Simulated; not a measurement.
Runs of the program on HfTe2. It takes space group P-3m1 (No. 164, trigonal). The conventional cell has a = 3.992 Å, b = 3.992 Å, c = 7.032 Å, α = 90.00°, β = 90.00°, γ = 120.00°. Around Hf (site symmetry -3m) lie 6 Te at 2.89 Å. Te (site symmetry 3m) has 3 Hf at 2.89 Å as nearest neighbours. The cell is a database's computed one.

```csv
task,level,spin,cell,k mesh,cutoff (eV),smearing,points for each segment of the path,atoms under strain,gap on the mesh (eV),pressure (GPa),relaxed volume (Å³/atom),largest force (eV/Å)
single point,PBE,off,as given,8 × 8 × 4,420,gaussian 0.03 eV,-,-,none,0.7,-,0.22
single point,PBE,off,as given,8 × 8 × 4,420,gaussian 0.012 eV,-,-,none,0.7,-,0.22
single point,PBE,off,as given,8 × 8 × 4,420,gaussian 0.014 eV,-,-,none,0.7,-,0.22
single point,PBE,off,as given,8 × 8 × 4,420,gaussian 0.013 eV,-,-,none,0.7,-,0.22
band structure,r2SCAN,off,as given,8 × 8 × 4,500,fermi-dirac 0.05 eV,14,-,none,0.3,-,0.05
relaxation of cell and atoms,BLYP+D4,off,relaxed,8 × 8 × 4,420,fermi-dirac 0.05 eV,-,-,none,0.0,(a),-
relaxation of cell and atoms,BLYP,off,relaxed,8 × 8 × 4,420,fermi-dirac 0.05 eV,-,-,0.12,0.0,(b),-
relaxation of cell and atoms,BLYP+D3(BJ),off,relaxed,8 × 8 × 4,420,fermi-dirac 0.05 eV,-,-,none,0.0,28.91,-
single point,PBE,off,as given,8 × 8 × 4,420,gaussian 0.015 eV,-,-,none,0.7,-,0.22
band structure,r2SCAN,"SOC, no magnetisation",as given,6 × 6 × 3,500,fermi-dirac 0.05 eV,14,-,none,0.2,-,0.05
single point,PBE,off,as given,8 × 8 × 4,420,gaussian 0.029 eV,-,-,none,0.7,-,0.22
elastic constants,LDA,off,as given,6 × 6 × 3,420,fermi-dirac 0.05 eV,-,relaxed,none,-3.0,-,-
```

Alike in all rows: potentials or basis built-in PAW.

Task: Estimate the missing entries.

Result: (a) 30.66; (b) 49.19.

Caveats: this functional lacks dispersion, which binds the layers, so the pressure and a relaxed spacing across them are unreliable (some runs); the PAW data sets come from PBE, with cores solved anew for the run's functional, which leaves a small shift of forces and pressure (some runs); the plane-wave basis is chosen anew once the cell has moved, so the energies of steps on either side of that aren't comparable (some runs); spin-orbit coupling is left out, which moves the levels of the heavy elements (some runs); the volume moved by over 15 % (some runs); this functional lacks dispersion, which binds the layers, so the pressure and a relaxed spacing across them are unreliable, and here the layers came unbound (some runs); the elastic tensor has a negative eigenvalue, so either the cell is unstable as it stands or the mesh is too thin (some runs).

A k mesh can miss the band edges, and rows without SOC leave out spin-orbit coupling on Hf, Te.

A gap of «none» marks a metal or a gap under the smearing width.

Wall time of the runs with 3 atoms in the input: PBE single point (6 runs), 3.7 to 6.3 s each; r2SCAN band structure, 18 s; BLYP+D3(BJ) cell relaxation, 28 s; BLYP+D4 cell relaxation, 34 s; LDA elastic-constant run, 91 s; BLYP cell relaxation, 2.2 min; r2SCAN band structure with spin-orbit coupling, 2.5 min. They ran on 2 threads of Intel Xeon at 2.7 GHz. Launch command: `dft run input.yaml --threads 2 --pin off --max-ram 5632MiB --backend cpu --events-out ev --progress --plain --runs-dir out`. The times give a sense of scale, and aren't a controlled comparison. The hosts were shared with other jobs. The program was a development build.
